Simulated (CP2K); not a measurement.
Runs of CP2K 2026.2 on Al2O3. The typed cell holds 10 atoms: a = 5.068 Å, b = 5.353 Å, c = 4.946 Å, α = 113.55°, β = 111.08°, γ = 61.02°. The cell comes from a database or a generator and needn't be the stable form of this composition.

```csv
level,cutoff of the non-local correlation (Ry),gap on the mesh (eV),pressure (GPa),largest force (eV/Å)
RPBE,-,3.49,80.7,(c)
LDA,-,3.11,78.6,56.15
revPBE,-,3.46,80.4,(b)
PBE,-,3.34,79.8,55.48
TPSS,-,(a),78.3,55.47
vdW-DF2,300,3.45,80.7,54.96
PBEsol,-,3.20,79.0,55.82
```

Alike in all rows: task atomic charges; potentials or basis POTENTIAL_UZH Al GTH-PBE-q3, O GTH-PBE-q6; DZVP-MOLOPT-PBE-GTH basis; no spin polarisation; cell all atoms moved at random; k mesh 5 × 5 × 5; smearing fermi-dirac 0.05 eV.

Problem. Fill in the values left out.

Solution. (a) 3.55; (b) 55.35; (c) 55.31.

Caveats: the cell as given lies far from equilibrium; the basis of atomic orbitals isn't converged, which shifts pressures, moduli and gaps; the potentials were made for another functional, which shifts forces and pressure (some runs); forces of over 1 eV/Å show positions far from the minimum, so gaps and moduli don't describe the material at rest (some runs); an odd mesh through Γ misses points on the zone boundary, where band edges often lie (some runs).

Time and hardware: 7 timed runs behind this (inputs of 10 atoms) needed 2.4 to 6 min of wall time each (median 2.5 min), on one thread of Arm Neoverse V1. Launch command: `OMP_NUM_THREADS=1 cp2k.psmp -i al2o3_charges.inp -o al2o3_charges.out`. The hosts were shared, so the times are rough.
